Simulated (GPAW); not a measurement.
# CsCaF3 (Pm-3m) in GPAW: settings compared

The runs below take CsCaF3 through band structure, single point, with r2SCAN, TB-mBJ.

Everything below comes from runs of GPAW 26.7.0. Logs are shortened: lines on timing, memory, paths and dates and some standing lists are left out, and cuts for length are marked. The log counts tension as positive stress, the text compression.

**1. The crystal as given**

It takes space group Pm-3m (No. 221, cubic). Conventional cell: a = 4.521 Å, b = 4.521 Å, c = 4.521 Å, α = 90.00°, β = 90.00°, γ = 90.00°. Around Cs (site symmetry m-3m) lie 12 F at 3.20 Å. Ca (site symmetry m-3m) is surrounded by 6 F at 2.26 Å. Around F (site symmetry 4/mmm) lie 2 Ca at 2.26 Å.

The cell comes from a database or a generator and needn't be the stable form of this composition.

**2. Band structure, r2SCAN**

run.py reads:

```python
from ase import Atoms
from ase.dft.bandgap import bandgap
from ase.io import write
from ase.units import GPa
from gpaw import GPAW, PW

atoms = Atoms(['Cs', 'Ca', 'F', 'F', 'F'],
              cell=[[4.52053103, 0.0, 0.0],
                    [0.0, 4.52053103, 0.0],
                    [0.0, 0.0, 4.52053103]],
              scaled_positions=[[0.0, 0.0, 0.0],
                                [0.5, 0.5, 0.5],
                                [0.5, 0.5, 0.0],
                                [0.5, 0.0, 0.5],
                                [0.0, 0.5, 0.5]],
              pbc=True)

calc = GPAW(mode=PW(800),
            xc='MGGA_X_R2SCAN+MGGA_C_R2SCAN',
            kpts={'size': (6, 6, 6), 'gamma': True},
            occupations={'name': 'fermi-dirac', 'width': 0.05},
            nbands=34,
            convergence={'density': 1e-05, 'energy': 1e-05},
            maxiter=150,
            txt='gpaw.txt')
atoms.calc = calc
energy = atoms.get_potential_energy()
forces = atoms.get_forces()
stress = atoms.get_stress()
calc.write('gs.gpw')
write('result.traj', atoms)
print(f'Energy: {energy:.6f} eV')
print('Forces (eV/A):')
print(forces.round(4))
print('Stress (GPa):', (stress / GPa).round(3))
print('Fermi level:', round(calc.get_fermi_level(), 4), 'eV')
print(f'Gap: {bandgap(calc)[0]:.4f} eV, direct: {bandgap(calc, direct=True)[0]:.4f} eV')

path = atoms.cell.bandpath('GXMGRX,MR', npoints=60, eps=1e-4)
bs_calc = calc.fixed_density(kpts=path, symmetry='off', nbands=53,
                             convergence={'bands': 'CBM+6.0', 'eigenstates': 1e-6}, txt='bands.txt')
bs = bs_calc.band_structure()
bs.write('bs.json')
print(f'Gap on the path: {bandgap(bs_calc)[0]:.4f} eV')
```

Potentials or basis: GPAW PAW data sets (gpaw-data 1.2.1), pw.

Launch:

```sh
> OMP_NUM_THREADS=1 python run.py
```

gpaw.txt:

```text
__  _  _
 | _ |_)|_||  |
 |__||  | ||/\| - 26.7.0

Input parameters:
  mode=PW(ecut=800.0),
  convergence={'density': 1e-05, 'energy': 1e-05},
  kpts=MonkhorstPack(size=(6, 6, 6), gamma=True),
  maxiter=150,
  nbands=34,
  occupations=Occupations(name='fermi-dirac', width=0.05),
  xc=XC(name='MGGA_X_R2SCAN+MGGA_C_R2SCAN')

Diagonalizing LCAO Hamiltonian
Converting LCAO to pw mode
    .----------.
   /|          |
  / |          |
 *  |          |
 |  |          |
 | F|   Ca     |
 |  .--F-------.
 | /    F     /
 |/          /
 Cs---------*

Atoms  # Å, Bohr magnetons
|   | symbol |        x |        y |        z |    initial magnetic moments |
|---|--------|----------|----------|----------|-----------------------------|
| 0 |     Cs | 0.000000 | 0.000000 | 0.000000 | ( 0.0000,  0.0000,  0.0000) |
| 1 |     Ca | 2.260266 | 2.260266 | 2.260266 | ( 0.0000,  0.0000,  0.0000) |
| 2 |      F | 2.260266 | 2.260266 | 0.000000 | ( 0.0000,  0.0000,  0.0000) |
| 3 |      F | 2.260266 | 0.000000 | 2.260266 | ( 0.0000,  0.0000,  0.0000) |
| 4 |      F | 0.000000 | 2.260266 | 2.260266 | ( 0.0000,  0.0000,  0.0000) |

Unit cell  # Å
| periodic |        x |        y |        z |  lengths |    angles |
|----------|----------|----------|----------|----------|-----------|
|      yes | 4.520531 | 0.000000 | 0.000000 | 4.520531 | 90.000000 |
|      yes | 0.000000 | 4.520531 | 0.000000 | 4.520531 | 90.000000 |
|      yes | 0.000000 | 0.000000 | 4.520531 | 4.520531 | 90.000000 |

Number of symmetries: 48
Symmetry operations  # r_c * U_cc + t_c -> r_c
|    | kind |            matrix            |
|----|------|------------------------------|
|  0 |  E   |  1, 0, 0,  0, 1, 0,  0, 0, 1 |
|  1 |  σ   |  1, 0, 0,  0, 1, 0,  0, 0,-1 |
|  2 |  σ   |  1, 0, 0,  0, 0, 1,  0, 1, 0 |
|  3 |  C4  |  1, 0, 0,  0, 0, 1,  0,-1, 0 |
|  4 |  C4  |  1, 0, 0,  0, 0,-1,  0, 1, 0 |
|  5 |  σ   |  1, 0, 0,  0, 0,-1,  0,-1, 0 |
|  6 |  σ   |  1, 0, 0,  0,-1, 0,  0, 0, 1 |
|  7 |  C2  |  1, 0, 0,  0,-1, 0,  0, 0,-1 |
|  8 |  σ   |  0, 1, 0,  1, 0, 0,  0, 0, 1 |
|  9 |  C2  |  0, 1, 0,  1, 0, 0,  0, 0,-1 |
| 10 |  C3  |  0, 1, 0,  0, 0, 1,  1, 0, 0 |
| 11 |  S6  |  0, 1, 0,  0, 0, 1, -1, 0, 0 |
| 12 |  S6  |  0, 1, 0,  0, 0,-1,  1, 0, 0 |
| 13 |  C3  |  0, 1, 0,  0, 0,-1, -1, 0, 0 |
| 14 |  C4  |  0, 1, 0, -1, 0, 0,  0, 0, 1 |
| 15 |  S4  |  0, 1, 0, -1, 0, 0,  0, 0,-1 |
| 16 |  C3  |  0, 0, 1,  1, 0, 0,  0, 1, 0 |
| 17 |  S6  |  0, 0, 1,  1, 0, 0,  0,-1, 0 |
| 18 |  σ   |  0, 0, 1,  0, 1, 0,  1, 0, 0 |
| 19 |  C4  |  0, 0, 1,  0, 1, 0, -1, 0, 0 |
| 20 |  C2  |  0, 0, 1,  0,-1, 0,  1, 0, 0 |
| 21 |  S4  |  0, 0, 1,  0,-1, 0, -1, 0, 0 |
| 22 |  S6  |  0, 0, 1, -1, 0, 0,  0, 1, 0 |
| 23 |  C3  |  0, 0, 1, -1, 0, 0,  0,-1, 0 |
| 24 |  S6  |  0, 0,-1,  1, 0, 0,  0, 1, 0 |
| 25 |  C3  |  0, 0,-1,  1, 0, 0,  0,-1, 0 |
| 26 |  C4  |  0, 0,-1,  0, 1, 0,  1, 0, 0 |
| 27 |  σ   |  0, 0,-1,  0, 1, 0, -1, 0, 0 |
| 28 |  S4  |  0, 0,-1,  0,-1, 0,  1, 0, 0 |
| 29 |  C2  |  0, 0,-1,  0,-1, 0, -1, 0, 0 |
| 30 |  C3  |  0, 0,-1, -1, 0, 0,  0, 1, 0 |
| 31 |  S6  |  0, 0,-1, -1, 0, 0,  0,-1, 0 |
| 32 |  C4  |  0,-1, 0,  1, 0, 0,  0, 0, 1 |
| 33 |  S4  |  0,-1, 0,  1, 0, 0,  0, 0,-1 |
| 34 |  S6  |  0,-1, 0,  0, 0, 1,  1, 0, 0 |
| 35 |  C3  |  0,-1, 0,  0, 0, 1, -1, 0, 0 |
| 36 |  C3  |  0,-1, 0,  0, 0,-1,  1, 0, 0 |
| 37 |  S6  |  0,-1, 0,  0, 0,-1, -1, 0, 0 |
| 38 |  σ   |  0,-1, 0, -1, 0, 0,  0, 0, 1 |
| 39 |  C2  |  0,-1, 0, -1, 0, 0,  0, 0,-1 |
| 40 |  σ   | -1, 0, 0,  0, 1, 0,  0, 0, 1 |
| 41 |  C2  | -1, 0, 0,  0, 1, 0,  0, 0,-1 |
| 42 |  C2  | -1, 0, 0,  0, 0, 1,  0, 1, 0 |
| 43 |  S4  | -1, 0, 0,  0, 0, 1,  0,-1, 0 |
| 44 |  S4  | -1, 0, 0,  0, 0,-1,  0, 1, 0 |
| 45 |  C2  | -1, 0, 0,  0, 0,-1,  0,-1, 0 |
| 46 |  C2  | -1, 0, 0,  0,-1, 0,  0, 0, 1 |
| 47 |  i   | -1, 0, 0,  0,-1, 0,  0, 0,-1 |

BZ-sampling:
  Number of BZ points: 216
  Number of IBZ points: 20

  Monkhorst-Pack size: [6, 6, 6]
  Monkhorst-Pack shift: [0.08333333333333333, 0.08333333333333333, 0.08333333333333333]

K-points  # in reciprocal-cell coordinates
|     |                                coordinates |     weight |
|-----|--------------------------------------------|------------|
|   0 | (  0.00000000,   0.00000000,   0.00000000) | 0.00462963 |
|   1 | (  0.16666667,   0.00000000,   0.00000000) | 0.02777778 |
|   2 | (  0.16666667,   0.16666667,   0.00000000) | 0.05555556 |
|   3 | (  0.16666667,   0.16666667,   0.16666667) | 0.03703704 |
|   4 | (  0.33333333,   0.00000000,   0.00000000) | 0.02777778 |
|   5 | (  0.33333333,   0.16666667,   0.00000000) | 0.11111111 |
|   6 | (  0.33333333,   0.16666667,   0.16666667) | 0.11111111 |
|   7 | (  0.33333333,   0.33333333,   0.00000000) | 0.05555556 |
|   8 | (  0.33333333,   0.33333333,   0.16666667) | 0.11111111 |
|   9 | (  0.33333333,   0.33333333,   0.33333333) | 0.03703704 |
| ... |                                            |            |
|  19 | (  0.50000000,   0.50000000,   0.50000000) | 0.00462963 |

Plane wave coefficients: 4780
Cutoff: 800.0 eV

Spin-components: 1 (collinear spins)
Bands:           34
Projectors:      25
Spin-degeneracy: 2
Datatype:        complex128

Parallelization:
  kpt:    1
  domain: 1
  band:   1

Density:
  Valence electrons: 40.0
  Components: 1
  Grid points: [30 30 30]
  Charge: 0.0  # |e|

Potential:
  Grid points: [30 30 30]

species:
  Cs:
    name:    Caesium
    Z:       55.0
    valence: 9
    core:    46
    charge:  0.0  # [|e|]
    compensation charges:
      type: gauss
      rc: 0.33  # [Å]
      lmax: 2
    cutoffs:
      filter: 2.06  # [Å]
      core: 2.51  # [Å]
    projectors
    | kind |    occ | energy [eV] | rcut [Å] |
    |------|--------|-------------|----------|
    |   5s |  2.000 |     -26.706 |    1.164 |
    |   6s |  1.000 |      -2.085 |    1.164 |
    |   5p |  6.000 |     -13.523 |    1.058 |
    |    p |        |      13.688 |    1.058 |
    |    d |        |       0.000 |    1.058 |

    Using partial waves for Cs as LCAO basis

  Ca:
    name:    Calcium
    Z:       20.0
    valence: 10
    core:    10
    charge:  0.0  # [|e|]
    compensation charges:
      type: gauss
      rc: 0.37  # [Å]
      lmax: 2
    cutoffs:
      filter: 2.10  # [Å]
      core: 1.17  # [Å]
    projectors
    | kind |    occ | energy [eV] | rcut [Å] |
    |------|--------|-------------|----------|
    |   3s |  2.000 |     -47.086 |    1.175 |
    |   4s |  2.000 |      -3.766 |    1.175 |
    |   3p |  6.000 |     -28.008 |    1.154 |
    |    p |        |      -0.797 |    1.154 |
    |    d |        |       0.000 |    0.937 |

    Using partial waves for Ca as LCAO basis

  F:
    name:    Fluorine
    Z:       9.0
    valence: 7
    core:    2
    charge:  0.0  # [|e|]
    compensation charges:
      type: gauss
      rc: 0.20  # [Å]
      lmax: 2
    cutoffs:
      filter: 1.14  # [Å]
      core: 0.74  # [Å]
    projectors
    | kind |    occ | energy [eV] | rcut [Å] |
    |------|--------|-------------|----------|
    |   2s |  2.000 |     -29.898 |    0.635 |
    |   2p |  5.000 |     -11.110 |    0.635 |
    |    s |        |      -2.687 |    0.635 |
    |    p |        |      16.102 |    0.635 |
    |    d |        |       0.000 |    0.635 |

    Using partial waves for F as LCAO basis

Reference energy: -238453.188074  # eV

eigensolver:
  PPCG
  Converge bands: occupied
  niter=2

density mixing:
  MSR1-Mixer
  Pratt-step length: 0.05
  Maximum mixing coefficient: 0.75
  Old densities: 10
  SVD Regularization: 0.005
  Good broyden scale: 1.0
  Trust region scale: 1.0
  Backstep threshold: 4.0
  History deletion threshold: 6.0
  Fourier metric: weight=20.0, sigma=0.015

occupation numbers:
  Fermi-Dirac:
    width: 0.0500  # eV

poisson solver:
  ecut: 6400.0  # eV

xc functional:
  name: MGGA_X_R2SCAN+MGGA_C_R2SCAN with 2 nearest neighbor stencil

convergence criteria:
- Maximum integral of absolute [dens]ity change: 1e-05 electrons / valence electron
- Maximum [total energy] change in last 3 cyles: 1e-05 eV / valence electron
- Maximum integral of absolute [eigenst]ate change: 4e-08 eV^2 / valence electron
maximum number of iterations: 150

SCF iterations
|iter     | |      energy | eigst |  dens |
|---------|-|-------------|-------|-------|
|iter:   1| |  -68.734241 | +0.37 |       |
|iter:   2| |  -52.417372 | -1.47 | -1.13 |
|iter:   3| |  -61.427994 | +0.60 | -1.14 |
|iter:   4| |  -51.170679 | +0.54 | -0.67 |
|iter:   5| |  -50.929998 | -1.88 | -1.62 |
|iter:   6| |  -50.920244 | -2.62 | -2.02 |
|iter:   7| |  -50.920722 | -4.71 | -2.67 |
|iter:   8| |  -50.920940 | -5.24 | -3.06 |
|iter:   9| |  -50.920940c| -6.59 | -4.03 |
|iter:  10| |  -50.920940c| -7.84c| -4.53 |
|iter:  11| |  -50.920940c| -8.07c| -5.11c|

Converged in 11 steps
Energy contributions relative to reference atoms: (reference = -238453.188074)

Energy contributions:
  Kinetic:          17.416663
  Coulomb:         -13.272673
  Zero:             -1.084995
  External:          0.000000
  Xc:              -53.979935
  Entropy:          -0.000000
  Spinorbit:         0.000000
  ----------------------------
  Free energy:     -50.920940
  Extrapolated:    -50.920940

dipole moment: (-38.829711, -38.829711, -38.829711)  # |e|*Ang

Fermi level: 6.357
Eigenvalues  # (at kpt = [0.000, 0.000, 0.000])
| band index |      eig [eV] | occ [0-2] |
|------------|---------------|-----------|
|          0 |       -36.291 |     2.000 |
|        ... |               |           |
|         12 |         0.004 |     2.000 |
|         13 |         0.004 |     2.000 |
|         14 |         0.230 |     2.000 |
|         15 |         0.230 |     2.000 |
|         16 |         0.230 |     2.000 |
|         17 |         0.586 |     2.000 |
[... 8 lines left out ...]
|         26 |        12.373 |     0.000 |
|         27 |        12.373 |     0.000 |
|        ... |               |           |
|         33 |        16.942 |     0.000 |

Gap: 8.022 eV
Transition (v -> c):
  (s=0, k=19, n=19, [0.50, 0.50, 0.50]) -> (s=0, k=0, n=20, [0.00, 0.00, 0.00])
Direct/indirect transitions are different
Direct gap: 8.048 eV
Transition at: (s=0, k=0, n=19, [0.00, 0.00, 0.00])

Forces  # eV/Ang
|        x |        y |        z |
|----------|----------|----------|
|  0.00000 |  0.00000 |  0.00000 |  # Cs   0
|  0.00000 | -0.00000 |  0.00000 |  # Ca   1
| -0.00000 | -0.00000 |  0.00000 |  # F    2
|  0.00000 |  0.00000 | -0.00000 |  # F    3
|  0.00000 |  0.00000 |  0.00000 |  # F    4

Stress tensor  # eV/Ang^3
|         x |         y |        z |
|-----------|-----------|----------|
|  0.006351 | -0.000000 | 0.000000 |
| -0.000000 |  0.006351 | 0.000000 |
|  0.000000 |  0.000000 | 0.006351 |

# Writing to gs.gpw (mode='')
```

It took 9.2 min on 1 thread of Arm Neoverse V2, shared host; peak memory 0.72 GiB.

What came out:

```
Free energy             : -50.9209 eV
Pressure                : -1.0 GPa
Band gap on the k mesh  : 8.02 eV, indirect (least direct gap 8.05 eV)
Band gap along the path : 8.02 eV, indirect (least direct gap 8.05 eV)
```

Levels at the corners of the path, in eV from the valence-band top:
| point | band 17 | band 18 | band 19 | band 20 | band 21 | band 22 | band 23 | band 24 |
| --- | --- | --- | --- | --- | --- | --- | --- | --- |
| Γ | -0.38 | -0.03 | -0.03 | -0.03 | 8.02 | 8.83 | 8.83 | 9.32 |
| X | -0.38 | -0.38 | -0.24 | -0.24 | 9.56 | 9.79 | 9.80 | 10.39 |
| M | -0.49 | -0.18 | -0.18 | -0.01 | 9.58 | 9.88 | 9.88 | 10.07 |
| Γ | -0.38 | -0.03 | -0.03 | -0.03 | 8.02 | 8.83 | 8.83 | 9.32 |
| R | -0.46 | 0.00 | 0.00 | 0.00 | 9.73 | 9.73 | 9.73 | 10.90 |
| X | -0.38 | -0.38 | -0.24 | -0.24 | 9.56 | 9.79 | 9.80 | 10.39 |
| M | -0.49 | -0.18 | -0.18 | -0.01 | 9.58 | 9.88 | 9.88 | 10.07 |
| R | -0.46 | 0.00 | 0.00 | 0.00 | 9.73 | 9.73 | 9.73 | 10.90 |

Caveat: the PAW data sets were made with another functional, which shifts forces and pressure a little; spin-orbit coupling is left out, which moves the levels of the heavy elements. r2SCAN opens gaps a little over a GGA but as a rule still falls short of measured ones.

**3. Single point, TB-mBJ**

run.py reads:

```python
from ase import Atoms
from ase.dft.bandgap import bandgap
from ase.io import write
from gpaw import GPAW, PW

atoms = Atoms(['Cs', 'Ca', 'F', 'F', 'F'],
              cell=[[4.52053103, 0.0, 0.0],
                    [0.0, 4.52053103, 0.0],
                    [0.0, 0.0, 4.52053103]],
              scaled_positions=[[0.0, 0.0, 0.0],
                                [0.5, 0.5, 0.5],
                                [0.5, 0.5, 0.0],
                                [0.5, 0.0, 0.5],
                                [0.0, 0.5, 0.5]],
              pbc=True)

calc = GPAW(mode=PW(800),
            xc='TB09',
            kpts={'size': (6, 6, 6), 'gamma': True},
            occupations={'name': 'fermi-dirac', 'width': 0.05},
            nbands=34,
            convergence={'density': 1e-05, 'energy': 1e-05},
            eigensolver='cg',
            maxiter=150,
            txt='gpaw.txt')
atoms.calc = calc
energy = atoms.get_potential_energy()
calc.write('gs.gpw')
write('result.traj', atoms)
print('Fermi level:', round(calc.get_fermi_level(), 4), 'eV')
print(f'Gap: {bandgap(calc)[0]:.4f} eV, direct: {bandgap(calc, direct=True)[0]:.4f} eV')
```

Potentials or basis: GPAW PAW data sets for LDA (gpaw-data 1.2.1), pw.

Launch:

```sh
> OMP_NUM_THREADS=1 python run.py
```

gpaw.txt:

```text
___ ___ ___ _ _ _
 |   |   |_  | | | |
 | | | | | . | | | |
 |__ |  _|___|_____|  26.7.0
 |___|_|

Input parameters:
  convergence: {density: 1e-05,
                energy: 1e-05}
  eigensolver: cg
  kpts: {gamma: True,
         size: (6, 6, 6)}
  maxiter: 150
  mode: {ecut: 800.0,
         name: pw}
  nbands: 34
  occupations: {name: fermi-dirac,
                width: 0.05}
  xc: TB09

System changes: positions, numbers, cell, pbc, initial_charges, initial_magmoms

Initialize ...

species:
  Cs:
    name:    Caesium
    Z:       55.0
    valence: 9
    core:    46
    charge:  0.0  # [|e|]
    compensation charges:
      type: gauss
      rc: 0.33  # [Å]
      lmax: 2
    cutoffs:
      filter: 2.06  # [Å]
      core: 2.51  # [Å]
    projectors
    | kind |    occ | energy [eV] | rcut [Å] |
    |------|--------|-------------|----------|
    |   5s |  2.000 |     -26.872 |    1.164 |
    |   6s |  1.000 |      -2.224 |    1.164 |
    |   5p |  6.000 |     -13.611 |    1.058 |
    |    p |        |      13.601 |    1.058 |
    |    d |        |       0.000 |    1.058 |

    Using partial waves for Cs as LCAO basis

  Ca:
    name:    Calcium
    Z:       20.0
    valence: 10
    core:    10
    charge:  0.0  # [|e|]
    compensation charges:
      type: gauss
      rc: 0.37  # [Å]
[... 148 lines left out ...]
Creating initial wave functions:
  22 bands from LCAO basis set
  12 bands from random numbers

    .----------.
   /|          |
  / |          |
 *  |          |
 |  |          |
 | F|   Ca     |
 |  .--F-------.
 | /    F     /
 |/          /
 Cs---------*

Atomic positions and initial magnetic moments

Positions:
   0 Cs     0.000000    0.000000    0.000000    ( 0.0000,  0.0000,  0.0000)
   1 Ca     2.260266    2.260266    2.260266    ( 0.0000,  0.0000,  0.0000)
   2 F      2.260266    2.260266    0.000000    ( 0.0000,  0.0000,  0.0000)
   3 F      2.260266    0.000000    2.260266    ( 0.0000,  0.0000,  0.0000)
   4 F      0.000000    2.260266    2.260266    ( 0.0000,  0.0000,  0.0000)

Unit cell:
           periodic     x           y           z      points  spacing
  1. axis:    yes    4.520531    0.000000    0.000000    30     0.1507
  2. axis:    yes    0.000000    4.520531    0.000000    30     0.1507
  3. axis:    yes    0.000000    0.000000    4.520531    30     0.1507

  Lengths:   4.520531   4.520531   4.520531
  Angles:   90.000000  90.000000  90.000000

Effective grid spacing dv^(1/3) = 0.1507

iter:   1  6756.638657
iter:   2  6766.683927   +1.70  -0.99
iter:   3  6773.968463   +0.80  -1.07
iter:   4  6779.920718   -0.15  -1.22
iter:   5  6790.075714   -0.12  -1.40
iter:   6  6791.454205   -0.68  -1.75
iter:   7  6793.097077   -0.96  -2.10
iter:   8  6793.777965   -1.60  -2.33
iter:   9  6793.809418   -2.12  -2.42
iter:  10  6793.393345   -2.67  -2.53
iter:  11  6793.610520   -2.41  -2.54
[... 6 lines left out ...]
iter:  18  6791.815464   -3.82  -3.32
iter:  19  6791.832481   -4.73  -3.53
iter:  20  6791.962957   -4.05  -3.63
iter:  21  6791.917834   -4.76  -3.87
iter:  22  6791.935739   -5.27  -3.80
iter:  23  6791.943582   -5.62  -4.13
iter:  24  6791.951263   -6.36  -4.10
iter:  25  6791.978070   -5.52  -4.18
iter:  26  6791.975500   -6.22  -4.82
iter:  27  6791.985770   -6.70  -4.74
iter:  28  6791.986415   -6.70  -5.14c
iter:  29  6791.994209   -7.13  -5.06c
iter:  30  6791.994218   -7.25  -5.37c
iter:  31  6791.993986c  -7.69c -5.90c

Converged after 31 iterations.

Dipole moment: (-0.000000, -0.000000, -0.000000) |e|*Ang

Energy contributions relative to reference atoms: (reference = -238197.554497)

Kinetic:         +9.919006
Potential:      +11.266595
External:        +0.000000
XC:            +6775.788362
Entropy (-ST):   -0.000000
Local:           -4.979978
SIC:             +0.000000
--------------------------
Free energy:   +6791.993986
Extrapolated:  +6791.993986

Showing only first 2 kpts
 Kpt  Band  Eigenvalues  Occupancy
  0    18      2.36570    2.00000
  0    19      2.36570    2.00000
  0    20     12.21087    0.00000
  0    21     12.21087    0.00000

  1    18      2.33384    2.00000
  1    19      2.33384    2.00000
  1    20     12.36497    0.00000
  1    21     12.39410    0.00000

Fermi level: 3.72663

Gap: 9.775 eV
Transition (v -> c):
  (s=0, k=19, n=19, [0.50, 0.50, 0.50]) -> (s=0, k=0, n=20, [0.00, 0.00, 0.00])
Direct/indirect transitions are different
Direct gap: 9.845 eV
Transition at: (s=0, k=0, n=19, [0.00, 0.00, 0.00])
Writing to gs.gpw (mode='')
```

Wall time 2.9 min (1 thread of Arm Neoverse V2, shared host); peak memory 0.38 GiB.

Results:

* Band gap on the k mesh: 9.78 eV, indirect (least direct gap 9.85 eV)

Caveat: a model potential gives levels but no total energy; the PAW data sets were made with another functional, which shifts forces and pressure a little; spin-orbit coupling is left out, which moves the levels of the heavy elements.
